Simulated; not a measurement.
How well defined is a computed U? GdAlGa by linear response

```
Al Ga Gd
1.0
     4.36874    0.00000    0.00000
    -2.18437    3.78344    0.00000
     0.00000    0.00000    3.85383
Al Ga Gd
1 1 1
Direct
  0.00000 0.00000 0.50000
  0.33333 0.66667 0.50000
  0.66667 0.33333 0.00000
```

Plane waves and PAW, scalar-relativistic (no spin–orbit coupling), 6×6×6 k-mesh, space group P-6m2; spin: collinear, parallel start. U acts on the Gd 4f shell and is computed by perturbation theory on the q mesh given, once.

(1) What U results, and how much does the protocol matter?

## Answers

(1) 
```tsv
functional	mode	start	q mesh	projectors	cutoff (eV)	U (eV)	occupation in the last response cycle	gap with U	largest moment with U (μB)
PBE	one shot	U = 0	2×2×2	all electron orthogonalised atomic	420	Gd 4f: 5.17	7.09	zero (metallic on this mesh)	7.13
PBE	one shot	U = 0	3×3×3	all electron orthogonalised atomic	420	Gd 4f: 5.16	7.09	zero (metallic on this mesh)	7.13
PBE	one shot	U = 0	2×2×2	orthogonalised atomic	420	Gd 4f: 4.29	7.10	zero (metallic on this mesh)	7.13
```

U is the difference of the inverse responses of the shell's occupation to a shift of its level, χ0⁻¹ − χ⁻¹. For the run that gives 4.29 eV: 1/(-0.1711) − 1/(-0.09862) = -5.84 + 10.14 = 4.30 eV (rounding, and the run's inverting the responses of all sites together, shift the last digit). χ0 is the response at fixed potentials; the self-consistent χ is smaller in size, because the electrons' repulsion opposes the change. With all else alike, changing the q mesh from 2×2×2 to 3×3×3 moves U by -0.01 eV; changing the projectors from all electron orthogonalised atomic to orthogonalised atomic moves U by -0.88 eV. The values for Gd 4f spread over 0.9 eV, so a U holds for its own projectors and protocol alone. Of 5 runs of this kind 2 are left out: 2 are in doubt (a U out of range, a response too weak to invert, a state that may not be the lowest or a known fault).

Caveats: filled bands differ between k-points; near a full or half-full shell U depends strongly on the state from which it is measured; only parallel moments were run, and the real order may differ; the structure was taken from the Materials Project database, whose cells are computed, and wasn't matched to a measured crystal.

Run times: 3 timed runs behind this (inputs of 3 atoms) took 31 to 53 s of wall time each, on 4 threads of AMD EPYC 7R43 (Zen 3). Launch command: `dft run input.yaml --threads 4 --pin off --max-ram 6144MiB --backend cpu --events-out ev --progress --plain --runs-dir out`. The hosts were shared with other jobs. The program was a development build.
